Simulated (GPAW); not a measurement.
Crystal: CaO.

```
Ca O
1.0
     0.00000    2.40356    2.40356
     2.40356    0.00000    2.40356
     2.40356    2.40356    0.00000
Ca O
1 1
Direct
  0.00000 0.00000 0.00000
  0.50000 0.50000 0.50000
```

The cell is a database's computed one.

```yaml
Program: GPAW 26.7.0
Task: relaxation of cell and atoms
Functional: RPBE
Potentials_or_basis: the program's PAW data sets (release 1.2.1) made for this functional
Cutoff: 800 eV
Basis: pw
k_mesh: 10 × 10 × 10
Occupations: fermi-dirac, width 0.05 eV
Spin: no spin polarisation
```

At the start: pressure 5.9 GPa; volume 13.89 Å³/atom.

How do energy, volume and symmetry change on relaxing?

Over 3 steps the energy falls by 14.2 meV/atom and the volume is 14.64 Å³/atom (+5.4 %); space group Fm-3m (No. 225, to 0.05 Å).

The path:
```csv
step,energy change (eV),largest force (eV/Å),pressure (GPa),volume (Å³)
1,0.0000,0.0000,5.90,27.77
2,-0.0102,0.0000,4.62,28.08
3,-0.0285,0.0000,0.25,29.27
```

Final structure:
```yaml
crystal:
  lattice:
    - [0.00000, 2.44617, 2.44617]
    - [2.44617, 0.00000, 2.44617]
    - [2.44617, 2.44617, 0.00000]
  atoms:
    - { symbol: Ca, position: [0.00000, 0.00000, 0.00000] }
    - { symbol: O, position: [0.50000, 0.50000, 0.50000] }
```

Caveat: the real-space grid changes only in steps as the cell moves.

Time and hardware: the RPBE cell relaxation behind this (2 atoms in its input) took 70 s of wall time on one thread of Arm Neoverse V1. The host was shared with other jobs, which can slow a run.
